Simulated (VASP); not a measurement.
A run of VASP 6.6.1:

The input INCAR:

```
SYSTEM = MnPt
PREC     = Accurate       ! precision mode
ENCUT    = 520            ! plane-wave cutoff, eV
EDIFF    = 1E-7           ! SCF threshold, eV
ISMEAR   = 0              ! smearing method
SIGMA    = 0.05           ! smearing width, eV
LREAL    = .FALSE.        ! projectors in reciprocal space
LASPH    = .TRUE.         ! aspherical terms in the spheres
NELM     = 100            ! most SCF steps
ALGO     = Fast           ! electronic algorithm
ISIF     = 2              ! what is computed and relaxed
LWAVE    = .FALSE.        ! write WAVECAR
LCHARG   = .TRUE.         ! write CHGCAR
GGA      = PE             ! functional
LELF     = .TRUE.         ! ELF
LVHAR    = .TRUE.       
NBANDS   = 18             ! bands
```

File KPOINTS:

```
regular mesh
0
G
  16 16 12
  0 0 0
```

Contents of POSCAR:

```
MnPt
1.0
    2.6445938369      0.0000000000      0.0000000000
    0.0000000000      2.6445938369      0.0000000000
    0.0000000000      0.0000000000      3.7742849792
Mn Pt
1 1
Direct
    0.0000000000      0.0000000000      0.0000000000
    0.5000000000      0.5000000000      0.5000000000
```

Potentials or basis: VASP PAW PBE potentials, release 64 (Mn_pv, Pt).

Run with:

```bash
$ cat potpaw_PBE.64/Mn_pv/POTCAR potpaw_PBE.64/Pt/POTCAR > POTCAR
$ mpirun -np 1 vasp_std > vasp.out
```

Hardware: 1 thread of Intel(R) Xeon(R) 6975P-C (Granite Rapids) (shared host).

Q: Estimate the wall time of this run.

A: Run time: 64 s on 1 thread of Intel(R) Xeon(R) 6975P-C (Granite Rapids), with other jobs on the host, peak memory 0.26 GiB. Counts: scf iterations 16, k points 315.
